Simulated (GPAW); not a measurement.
The system is BeSe.

```
Se Be
1.0
     0.00000    2.53500    2.53500
     2.53500    0.00000    2.53500
     2.53500    2.53500    0.00000
Se Be
1 1
Direct
  0.75000 0.75000 0.75000
  0.00000 0.00000 0.00000
```

Program: GPAW 26.7.0. Alike in all runs: no spin polarisation; cell as given.

Order these runs on this cell by their band gap on the k mesh, lowest first.
A. level HSE06; potentials or basis GPAW PAW data sets (gpaw-data 1.2.1), pw; k mesh 6 × 6 × 6; cutoff (eV) 600; smearing fermi-dirac 0.05 eV; maxiter 60
B. level RPBE; potentials or basis the program's PAW data sets (release 1.2.1) made for this functional, pw; k mesh 7 × 7 × 7; cutoff (eV) 650; smearing fermi-dirac 0.001 eV; response ecut 80 eV; maxiter 150; response k mesh 23 × 23 × 23; response bands 24; kernels ["RPA"]
C. level GLLB-SC; potentials or basis the program's PAW data sets (release 1.2.1) made for this functional, pw; k mesh 7 × 7 × 7; cutoff (eV) 650; smearing fermi-dirac 0.001 eV; response ecut 80 eV; maxiter 150; response k mesh 23 × 23 × 23; response bands 24; kernels ["RPA"]
D. level PBE0; potentials or basis GPAW PAW data sets (gpaw-data 1.2.1), pw; k mesh 6 × 6 × 6; cutoff (eV) 600; smearing fermi-dirac 0.05 eV; maxiter 60

B (2.76 eV), C (2.96 eV), A (3.37 eV), D (4.06 eV).

Caveats: the long-wavelength limit can be off by a per cent or two (some runs); an odd mesh through Γ misses points on the zone boundary, where band edges often lie (some runs); a model potential gives levels but no total energy (some runs); response on these states lacks terms of the Hamiltonian (some runs).

A k mesh can miss the band edges, odd and even meshes differently.

Runs at the PBE level aren't shown here.

Time and hardware: 4 timed runs behind this (inputs of 2 atoms) took 9 to 26 min of wall time each, on 1 to 8 threads or MPI ranks of Intel Xeon at 2.5 GHz (Skylake/Cascade Lake) or Intel Xeon at 2.7 GHz. For example: PBE0 single point, 23 min on 8 MPI ranks; HSE06 single point, 26 min on 8 MPI ranks. The times give a sense of scale, and aren't a controlled comparison. The hosts were shared with other jobs.
